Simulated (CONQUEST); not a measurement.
**TaS2 under changes of volume**

One of the cells (18.984 Å³/atom); the others are scaled copies at fixed shape and fractional positions:

```
Ta S
1.0
     3.35000    0.00000    0.00000
     0.00000    5.80237    0.00000
     0.00000    0.00000    5.86000
Ta S
2 4
Cartesian
  0.0000 0.0000 0.0000
  1.6750 2.9012 0.0000
  0.0000 1.9341 1.4650
  1.6750 4.8353 1.4650
  0.0000 3.8682 4.3950
  1.6750 0.9671 4.3950
```

```yaml
Program: CONQUEST 1.3
Functional: PBE
Potentials_or_basis: PseudoDojo NC PBE, DZ, grid of 32 × 60 × 60 points
k_mesh: 8 × 5 × 5
Occupations: fermi-dirac, width 0.05 eV
Spin: no spin polarisation
```

| volume (Å³/atom) | energy over the lowest point (meV/atom) | pressure (GPa) | largest force (eV/Å) |
| --- | --- | --- | --- |
| 17.845 | 215.18 | 27.7 | 3.735 |
| 18.225 | 155.46 | 22.8 | 3.250 |
| 18.605 | 106.53 | 18.5 | 2.798 |
| 18.984 | ? | ? | ? |
| 19.364 | 37.18 | 11.0 | 1.983 |
| 19.744 | 14.93 | 7.8 | 1.606 |
| 20.123 | 0.00 | 4.9 | 1.260 |

Problem. What does the run at 18.984 Å³/atom give?

Solution. Energy over the lowest point 67.31 meV/atom; pressure 14.6 GPa; largest force 2.373 eV/Å.

Worked out: A Birch-Murnaghan fit of order 3 (a polynomial in V^(-2/3)) to the other rows has no minimum within the range. It gives 67.48 meV/atom at 18.984 Å³/atom, against the run's 67.31, and -dE/dV = 14.6 GPa, against 14.6.

Energies are extrapolated to zero smearing.

Caveats: the atomic basis is small; this functional lacks dispersion, which binds the layers, so the pressure and a relaxed spacing across them are unreliable; the basis of atomic orbitals isn't converged, which shifts pressures, moduli and gaps; forces of over 1 eV/Å show positions far from the minimum, so gaps and moduli don't describe the material at rest.

Timing: 7 timed runs behind this (PBE equation of state) took 42 to 67 s of wall time each (median 45 s), on one thread of Intel Xeon Platinum 8375C (Ice Lake). Launch command: `Conquest`. The hosts were shared, so the times are rough.
